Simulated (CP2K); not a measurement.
## CaS (Oldhamite) under changes of volume

One of the cells (22.979 Å³/atom); the others are scaled copies at fixed shape and fractional positions:

```
Ca S
1.0
     4.02061    0.00000    0.00000
     2.01030    3.48195    0.00000
     2.01030    1.16065    3.28281
Ca S
1 1
Direct
  0.00000 0.00000 0.00000
  0.50000 0.50000 0.50000
```

* Program: CP2K 2026.2
* Functional: PBEsol
* Potentials or basis: POTENTIAL_UZH Ca GTH-PBE-q10, S GTH-PBE-q6; TZVP-MOLOPT-PBE-GTH basis
* Density cutoff: 6123 eV
* k mesh: 8 × 8 × 8
* Occupations: fermi-dirac, width 0.1 eV
* Spin: no spin polarisation

| volume (Å³/atom) | energy over the lowest point (meV/atom) | pressure (GPa) | gap on the mesh (eV) |
| --- | --- | --- | --- |
| 21.600 | 9.39 | 3.1 | 2.32 |
| 22.060 | ? | ? | ? |
| 22.519 | 0.00 | 0.3 | 2.44 |
| 22.979 | 0.91 | -0.9 | 2.49 |
| 23.439 | 5.07 | -2.0 | 2.54 |
| 23.898 | 12.15 | -2.9 | 2.58 |
| 24.358 | 21.86 | -3.8 | 2.62 |

Q: What does the run at 22.060 Å³/atom give?

A: Energy over the lowest point 2.69 meV/atom; pressure 1.6 GPa; gap on the mesh 2.38 eV.

Worked out: A Birch-Murnaghan fit of order 3 (a polynomial in V^(-2/3)) to the other rows has its minimum at 22.63 Å³/atom with B0 = V·E''(V) = 60 GPa and B' = 4.2. It gives 2.69 meV/atom at 22.060 Å³/atom, against the run's 2.69, and -dE/dV = 1.6 GPa, against 1.6. A parabola through the other rows of the gap, of slope 2.86 eV per unit of ln V there, gives 2.38 eV, against the run's 2.38.

Energies are extrapolated to zero smearing.

Caveats: the potentials were made for another functional, which shifts forces and pressure; the basis of atomic orbitals isn't converged, which shifts pressures, moduli and gaps.

A mesh can miss the band edges.

Run times: 7 timed runs behind this (PBEsol single point; inputs of 2 atoms) took 24 to 30 s of wall time each (median 28 s), on one thread of Arm Neoverse N1. Launch command: `OMP_NUM_THREADS=1 cp2k.psmp -i cas_eos.inp -o cas_eos.out`. The hosts were shared with other jobs, which can slow a run.
